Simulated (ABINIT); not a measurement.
WO3:

```
CELL_PARAMETERS angstrom
3.80620 0.00000 0.00000
0.00000 3.80620 0.00000
0.00000 0.00000 3.80620
ATOMIC_POSITIONS crystal
W 0.00000 0.00000 0.00000
O 0.50000 0.00000 0.00000
O 0.00000 0.50000 0.00000
O 0.00000 0.00000 0.50000
```

The cell comes from a database or a generator and needn't be the stable form of this composition.

Base run:

* Program: ABINIT 10.8.3 (patched build)
* Functional: PW91
* Potentials or basis: JTH PAW PBE v2.0
* Cutoff: 762 eV
* k mesh: 7 × 7 × 7
* Occupations: fermi-dirac, width 0.05 eV
* Spin: no spin polarisation

Its results: band gap on the k mesh 0.68 eV, indirect (least direct gap 1.64 eV); pressure 4.0 GPa.

Q: The run is repeated on the same cell with these changes: functional from PW91 to AM05. What comes out?

A: Band gap on the k mesh 0.60 eV, indirect (least direct gap 1.56 eV); pressure 0.0 GPa.

AM05 binds more tightly than PW91, so the same cell stands under less pressure.

Caveats: the PAW data sets were made with another functional, which shifts forces and pressure a little; spin-orbit coupling is left out, which moves the levels of the heavy elements; an odd mesh through Γ misses points on the zone boundary, where band edges often lie; the atomic spheres overlap.

Wall time of the runs with 4 atoms in the input: PW91 single point, 56 s; AM05 single point, 57 s. They ran on one thread of Arm Neoverse V2. Launch command: `abinit run.abi > log 2>&1`. Each time covers all that its run computed. The hosts were shared with other jobs, which can slow a run.
